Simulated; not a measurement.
# K2OsCl6 (database structure): how the settings move a single-point run

Aim: see which settings change the result for K2OsCl6 (database structure), by how much, and at what cost.

Program: an electronic-structure code. Level of theory: reference: DFT PBE, plane waves, PAW, scalar-relativistic, no spin polarisation. These are calculated values, not measurements.

## Step 1: The structure to begin with

Symmetry: Fm-3m, No. 225, cubic system. Conventional cell: a = 9.867 Å, b = 9.867 Å, c = 9.867 Å, α = 90.00°, β = 90.00°, γ = 90.00°. K (site symmetry -43m) has 12 Cl at 3.49 Å as nearest neighbours. Os (site symmetry m-3m) is surrounded by 6 Cl at 2.40 Å. Cl (site symmetry 4mm) is surrounded by 1 Os at 2.40 Å.

Structure file:

```
CELL_PARAMETERS angstrom
0.00000 4.93363 4.93363
4.93363 0.00000 4.93363
4.93363 4.93363 0.00000
ATOMIC_POSITIONS crystal
K 0.25000 0.25000 0.25000
K 0.75000 0.75000 0.75000
Os 0.00000 0.00000 0.00000
Cl 0.75700 0.24300 0.24300
Cl 0.24300 0.75700 0.24300
Cl 0.24300 0.75700 0.75700
Cl 0.75700 0.24300 0.75700
Cl 0.24300 0.24300 0.75700
Cl 0.75700 0.75700 0.24300
```

## Step 2: The reference run

input.yaml

```yaml
crystal:
  lattice:
    - [0.0, 4.933633, 4.933633]
    - [4.933633, 0.0, 4.933633]
    - [4.933633, 4.933633, 0.0]
  atoms:
    - { symbol: K, position: [0.25, 0.25, 0.25] }
    - { symbol: K, position: [0.75, 0.75, 0.75] }
    - { symbol: Os, position: [0.0, 0.0, 0.0] }
    - { symbol: Cl, position: [0.757, 0.243, 0.243] }
    - { symbol: Cl, position: [0.243, 0.757, 0.243] }
    - { symbol: Cl, position: [0.243, 0.757, 0.757] }
    - { symbol: Cl, position: [0.757, 0.243, 0.757] }
    - { symbol: Cl, position: [0.243, 0.243, 0.757] }
    - { symbol: Cl, position: [0.757, 0.757, 0.243] }
  symmetry: { tolerance: 0.0003 }
kpoints:
  mp_grid: { grid: [3, 3, 3], shift: [0, 0, 0] }
magnetization:
  spin_polarized: false
scf:
  occupations: { method: fermi_dirac }
hamiltonian:
  pseudopotentials: { kind: paw }
  xc: pbe
basis:
  ecutwfc: 420
output:
  forces: true
  stress: true
  eigenvalues: true
  write_density: true
  write_potential: true
  elf: true
  volumetric_format: npy
```

Command:

```bash
dft run input.yaml --threads 1 --pin off --max-ram 2560MiB --backend cpu --events-out ev --progress --plain --runs-dir out
```

## Step 3: Variant: mixing.algorithm msr1, mixing.beta 0.3, mixing.ndim 8, pseudopotentials.source jth

Changes to input.yaml since step 2:

```diff
@@ -22,4 +22,5 @@
   occupations: { method: fermi_dirac }
+  mixing: { algorithm: msr1, beta: 0.3, ndim: 8 }
 hamiltonian:
-  pseudopotentials: { kind: paw }
+  pseudopotentials: { kind: paw, source: jth }
   xc: pbe
@@ -31,5 +32 @@
   eigenvalues: true
-  write_density: true
-  write_potential: true
-  elf: true
-  volumetric_format: npy
```

## Step 4: Variant: ecutwfc 200 eV

Changes to input.yaml since step 2:

```diff
@@ -26,3 +26,3 @@
 basis:
-  ecutwfc: 420
+  ecutwfc: "200 eV"
 output:
@@ -31,5 +31 @@
   eigenvalues: true
-  write_density: true
-  write_potential: true
-  elf: true
-  volumetric_format: npy
```

## Step 5: Changing settings: hubbard.sites [{species: Os, l: d, u_eff: 5.0}], hubbard.double_counting fll

Changes to input.yaml since step 2:

```diff
@@ -25,2 +25,3 @@
   xc: pbe
+  hubbard: { sites: [{ species: Os, l: d, u_eff: 5.0 }], double_counting: fll }
 basis:
```

## Step 6: Changed: lower_state_search standard, dispersion d3bjatm

Changes to input.yaml since step 2:

```diff
@@ -22,2 +22,3 @@
   occupations: { method: fermi_dirac }
+  lower_state_search: standard
 hamiltonian:
@@ -25,2 +26,3 @@
   xc: pbe
+  dispersion: d3bjatm
 basis:
@@ -31,5 +33 @@
   eigenvalues: true
-  write_density: true
-  write_potential: true
-  elf: true
-  volumetric_format: npy
```

**Question.** What will these runs give? Wanted: for each run, ending; energy change; pressure; gap; force.

**Answer**, as computed:

```
                                                                                  run     ending                                          energy change  pressure (GPa)  gap (eV)  force (eV/Å)  cycles   time
                                                                            reference  converged                                                      0            -1.7      0.00          0.75       8  4.7 s
1: mixing.algorithm msr1, mixing.beta 0.3, mixing.ndim 8, pseudopotentials.source jth  converged                                         not comparable            -1.6      0.00          0.71      11  3.6 s
                                                                    2: ecutwfc 200 eV  converged                                          +1.26 eV/atom            -2.0      0.00          1.01       9  1.5 s
      3: hubbard.sites [{species: Os, l: d, u_eff: 5.0}], hubbard.double_counting fll  converged  +538.6 meV/atom (U changed: no physical gain or loss)            -1.5      0.00          0.61      11  5.7 s
                                   4: lower_state_search standard, dispersion d3bjatm  converged       -202.9 meV/atom (offset of the dispersion model)            -2.9      0.00          0.75       8  3.8 s
```

Times don't compare one to one where runs were asked for different outputs or read a saved state (see the inputs); cycles may leave out searches for a lower state.

Residual by cycle in the longest SCF loop of each run; runs are numbered as in the table. The quantity is the density residual dr2, in eV.

```
cycle  reference    run 1   run 2    run 3    run 4
    1    0.00388     15.1    1.78     13.4  0.00388
    2    0.00238      8.3   0.309     3.64  0.00238
    3    0.00146     1.04   0.115     1.09  0.00146
    4    0.00105    0.365   0.092    0.201  0.00105
    5     7.7e-5   0.0678  0.0279   0.0496   7.7e-5
    6     2.0e-5   0.0099  3.4e-4  0.00847   2.0e-5
    7     5.6e-7  0.00105  4.0e-6   8.9e-4   5.6e-7
    8     4.6e-9   1.8e-4  8.2e-8   6.8e-5   4.6e-9
    9          -   1.2e-5  2.5e-9   2.5e-6        -
   10          -   1.0e-6       -   4.0e-7        -
   11          -   4.6e-8       -   8.3e-9        -
```

What this shows: «ecutwfc 200 eV» moves the energy by +1.26 eV/atom. Runs 1 and 2 ran under the cutoff that the potentials recommend, as the log warns, so basis error is mixed into their values, and swamps them where the cutoff is far short. A changed U is a change of model: its shifts are not errors of convergence. The reference has no spin polarisation; with Os present, a magnetic state may lie lower.

The reference is no final answer either: its mesh is coarse for a cell with so small a gap or none.

Run times: 5 timed runs behind this (inputs of 9 atoms) needed 1.5 to 5.7 s of wall time each (median 3.8 s), on one thread of Intel Xeon Platinum 8488C (Sapphire Rapids). The hosts were shared, so the times are rough. The program was a development build.
